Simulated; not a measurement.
## Review of an SCF result for SiNi$_{2}$O$_{4}$

The cell (14 atoms) is SiNi$_{2}$O$_{4}$ as a measured crystal structure (space group Fd-3m). Sizeable forces remain on the atoms, so the positions aren't those of the computed minimum. Source: COD entry 9005831; it may be a high-temperature, high-pressure or metastable form.

Method: DFT, PBE+U, PAW, plane waves, scalar-relativistic.

```
Ni Si O
1.0
     0.00000    4.04300    4.04300
     4.04300    0.00000    4.04300
     4.04300    4.04300    0.00000
Ni Si O
4 2 8
Cartesian
  1.0108 1.0108 1.0108
  1.0108 3.0322 3.0322
  3.0323 3.0323 1.0108
  3.0322 1.0108 3.0323
  4.0430 4.0430 4.0430
  6.0645 6.0645 6.0645
  7.0146 7.0146 7.0146
  3.0929 4.9931 4.9931
  5.1144 5.1144 7.0146
  4.9931 3.0929 4.9931
  7.0146 5.1144 5.1144
  3.0929 3.0929 3.0929
  5.1144 7.0146 5.1144
  4.9931 4.9931 3.0929
```

Method: DFT, PBE+U, PAW, plane waves, scalar-relativistic.

* Hubbard term (Dudarev form): U − J = 6.2 eV on Ni d, on Löwdin-orthonormalised all-electron atomic orbitals
* Plane-wave cutoff: 420 eV
* k-point mesh: 3×3×3 (Γ-centred)
* Occupations: Fermi–Dirac smearing, 0.05 eV
* Spin: collinear, starting moments Ni1 2.00, Ni2 2.00, Ni3 2.00, Ni4 2.00 μB

Start: whole orbital fillings typed, random choice 1 of orbitals (Ni1 5 up 3 down, Ni2 5 up 3 down, Ni3 5 up 3 down, Ni4 5 up 3 down), symmetry off, plain SCF.

Launched as:
```sh
dft run input.yaml --threads 4 --pin off --max-ram 9216MiB --backend cpu --events-out ev --progress --plain --runs-dir out
```

Time: 77 s on 4 threads of Arm Neoverse V1, on a shared host, peak memory 0.72 GiB.

The end of the output:

```
SCF converged after 69 iterations
Magnetization: 8.0000 μB (68.0000 up, 60.0000 down)
Absolute magnetization: 8.0976 μB (∫|ρ↑−ρ↓|, with the PAW one-centre terms)
Spin contamination: 0.0064 ħ² per cell (⟨S²⟩ above its minimum at these occupations)
Per-site moments (μB) at R_I (Å): [(1.7488, 0.8596), (1.7113, 0.8596), (1.7135, 0.8596), (1.7113, 0.8596), (0.0080, 0.6788), (0.0080, 0.6788), (0.0952, 0.6788), (0.0759, 0.6788), (0.0950, 0.6788), (0.0759, 0.6788), (0.0759, 0.6788), (0.0952, 0.6788), (0.0759, 0.6788), (0.0950, 0.6788)]
Free energy (F): -29166.163977 eV
Harris-Foulkes:  -29166.163977 eV  (|F-HF|=1.53e-8)
Internal energy: -29166.163977 eV  (E = F + TS)
E sigma→0 (E₀):  -29166.163977 eV
Fermi energy:    11.912015 eV
--- Specified on-site occupations, and those of the state reported ---
  electrons in the specified blocks: 32.0000 specified, 32.8985 found
  site 1 (l=d) ↓: largest change of an orbital's occupation 0.9961; electrons 3.0000 specified, 3.2590 found; spectral distance 0.1910
  site 2 (l=d) ↓: largest change of an orbital's occupation 0.9955; electrons 3.0000 specified, 3.2589 found; spectral distance 0.1927
  site 3 (l=d) ↓: largest change of an orbital's occupation 0.9954; electrons 3.0000 specified, 3.2590 found; spectral distance 0.1910
  site 0 (l=d) ↓: largest change of an orbital's occupation 0.1488; electrons 3.0000 specified, 3.1680 found; spectral distance 0.1488
  site 0 (l=d) ↑: largest change of an orbital's occupation 0.0033; electrons 5.0000 specified, 4.9892 found; spectral distance 0.0053
  site 1 (l=d) ↑: largest change of an orbital's occupation 0.0031; electrons 5.0000 specified, 4.9882 found; spectral distance 0.0056
  site 3 (l=d) ↑: largest change of an orbital's occupation 0.0031; electrons 5.0000 specified, 4.9882 found; spectral distance 0.0056
  site 2 (l=d) ↑: largest change of an orbital's occupation 0.0031; electrons 5.0000 specified, 4.9882 found; spectral distance 0.0056
--- Forces (eV/Å), atoms counted from 1 ---
  atom   1  Ni    -0.00000000     0.00000001     0.00000001
  atom   2  Ni    -0.00000000    -0.00000001     0.00000001
  atom   3  Ni     0.00000001    -0.00000001     0.00000001
  atom   4  Ni    -0.00000001     0.00000001     0.00000000
  atom   5  Si     0.08922009     0.08922022     0.14716824
  atom   6  Si    -0.08922012    -0.08922017    -0.14716828
  atom   7  O      0.38635752     0.38627894     0.38726621
  atom   8  O      0.20304116     0.30772312     0.32739646
  atom   9  O     -0.41403214    -0.41399878     0.51696126
  atom  10  O      0.30745488     0.20285615     0.32731772
  atom  11  O     -0.20304116    -0.30772312    -0.32739646
  atom  12  O     -0.38635751    -0.38627893    -0.38726622
  atom  13  O     -0.30745485    -0.20285619    -0.32731769
  atom  14  O      0.41403213     0.41399877    -0.51696125
--- Stress (GPa, compression-positive) ---
       10.666413      -0.116885      -0.244063
       -0.116423      10.666261      -0.243807
       -0.243946      -0.244038       6.994831
  P = ⅓ Tr σ = 9.4425 GPa (94.425 kbar)
```

A static U favours moments and orbital order; the result depends on U and need not be the measured state.

Site moments are taken inside atomic spheres and don't add up to the total.

Eigenvalues of the Hubbard occupation matrices: Ni1 up 1.00 1.00 1.00 1.00 1.00, down 0.03 0.14 1.00 1.00 1.00; Ni2 up 1.00 1.00 1.00 1.00 1.00, down 0.13 0.14 0.99 1.00 1.00; Ni3 up 1.00 1.00 1.00 1.00 1.00, down 0.14 0.14 0.99 1.00 1.00; Ni4 up 1.00 1.00 1.00 1.00 1.00, down 0.13 0.14 0.99 1.00 1.00.

Q: Would you trust this as the ground state? If a lower solution is known, describe it.

A: No. A state 68.0 meV/atom (0.952 eV per cell) lower exists in this cell: ferromagnetic, site moments Ni1 1.71, Ni2 1.71, Ni3 1.71, Ni4 1.71 μB, total 8.00 μB per cell, a gap of 3.39 eV on the k-mesh (the moments match this run's; the Hubbard occupation eigenvalues here are Ni1 up 1.00 1.00 1.00 1.00 1.00, down 0.03 0.14 1.00 1.00 1.00; Ni2 up 1.00 1.00 1.00 1.00 1.00, down 0.13 0.14 0.99 1.00 1.00; Ni3 up 1.00 1.00 1.00 1.00 1.00, down 0.14 0.14 0.99 1.00 1.00; Ni4 up 1.00 1.00 1.00 1.00 1.00, down 0.13 0.14 0.99 1.00 1.00, against Ni1 up 1.00 1.00 1.00 1.00 1.00, down 0.13 0.13 0.99 1.00 1.00; Ni2 up 1.00 1.00 1.00 1.00 1.00, down 0.13 0.13 0.99 1.00 1.00; Ni3 up 1.00 1.00 1.00 1.00 1.00, down 0.13 0.13 0.99 1.00 1.00; Ni4 up 1.00 1.00 1.00 1.00 1.00, down 0.13 0.13 0.99 1.00 1.00). It was reached from: parallel moments, default search for lower states [Ni1 2.00, Ni2 2.00, Ni3 2.00, Ni4 2.00 μB]; spin on, no moments given (the program may seed its own), plain SCF. The wrong state matters: the pressure is 7.2 GPa there against 9.4 GPa here, and forces differ by up to 0.59 eV/Å (largest force 0.66 there, 0.78 eV/Å here). Signs that this run gave and the runs to the lower state didn't: a negative reading of the dielectric operator (it may be a saddle point). States within about 5 meV/atom are too close for this mesh, smearing and search to settle their order. Orders that need a larger cell or non-collinear spins weren't tried. Sign patterns typed on Ni1 Ni2 Ni3 Ni4: ++++, +---, +-+-, ++--, 000+; other orders that fit weren't typed.
